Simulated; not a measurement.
NbCo2:

```
CELL_PARAMETERS angstrom
0.00000 3.38700 3.38700
3.38700 0.00000 3.38700
3.38700 3.38700 0.00000
ATOMIC_POSITIONS crystal
Nb 0.75000 0.75000 0.75000
Nb 0.50000 0.50000 0.50000
Co 0.12500 0.62500 0.12500
Co 0.12500 0.12500 0.62500
Co 0.62500 0.12500 0.12500
Co 0.12500 0.12500 0.12500
```

Program: an electronic-structure code. Alike in all runs: task single point; level PBEsol; potentials or basis built-in PAW; cell as given; k mesh 7 × 7 × 7; cutoff (eV) 420; smearing fermi-dirac 0.05 eV. Hardware: 2 threads of Intel(R) Xeon(R) 6975P-C (Granite Rapids) (shared host).

Q: Order these runs on this cell by their wall time, lowest first.
A. spin collinear, random start
B. spin off
C. spin collinear, ferromagnetic start

A: B (2.1 s), C (18 s), A (79 s).

Caveats: the starting moments weren't kept (some runs).
